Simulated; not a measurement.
Infrared modes and screening in AlGaN2 (P-4m2)

Perturbation theory with PBEsol in a PAW code on the PBEsol cell, ground state and force constants on a 6×6×6 mesh. The values are computed, spin-unpolarised, and not measurements.

Space group P-4m2 (No. 115), tetragonal; conventional cell a = 3.142 Å, c = 4.424 Å, 10.92 Å³ an atom. Al is surrounded by 4 N at 1.90 Å; Ga is surrounded by 4 N at 1.95 Å; N is surrounded by 2 Al at 1.90 Å and 2 Ga at 1.95 Å.

```
Al Ga N
1.0
     3.14244    0.00000    0.00000
     0.00000    3.14244    0.00000
     0.00000    0.00000    4.42372
Al Ga N
1 1 2
Direct
  0.50000 0.50000 0.50000
  0.00000 0.00000 0.00000
  0.50000 0.00000 0.73966
  0.00000 0.50000 0.26034
```

Optical modes without the longitudinal term:
```
ω (cm⁻¹)  degeneracy  IR intensity, summed over the level ((D/Å)²/amu)
     252           2                                              0.46
     435           1                                              2.26
     568           2                                             35.87
     614           1                                             28.22
     663           2                                             22.85
     686           1                                              0.00
```

The zone-centre optical frequencies run from 252 to 686 cm⁻¹, none imaginary (the rest of the zone wasn't tested). With the long-range field the highest mode reaches 810 cm⁻¹. By the program's warning the force constants, and with them frequencies and ε⁰, aren't converged on this mesh. Of the real levels 5 are infrared active, the strongest at 568 cm⁻¹.

The electronic dielectric tensor ε∞ is 5.23 along x and y, 5.21 along z. With the ions relaxed, ε⁰ is 9.4 along all three axes, to this precision. Born charges, averaged over directions: Al +2.58, Ga +2.59, N -2.58 e.

For comparison, on the r2SCAN cell the mean ε∞ is 4.81 with r2SCAN (ground state on 6×6×6; least gap 3.37 eV), 5.15 with PBE (ground state on 6×6×6; least gap 2.85 eV).

Cost: 8 timed runs behind this took 3.8 to 58 s of wall time each (median 16 s), on 2 threads of Arm Neoverse V2. For example: PBE band structure (4 atoms), 3.8 s; r2SCAN single point (4 atoms), 6.4 s; PBEsol relaxation (4 atoms), 13 s; PBE relaxation (4 atoms), 14 s; r2SCAN relaxation (4 atoms), 19 s; PBEsol phonon run, 49 s. Launch command: `dft run input.yaml --threads 2 --pin off --max-ram 2211MiB --backend cpu --events-out ev --progress --plain --runs-dir out`. The times give a sense of scale, and aren't a controlled comparison. The hosts were shared, and the program was a development build.
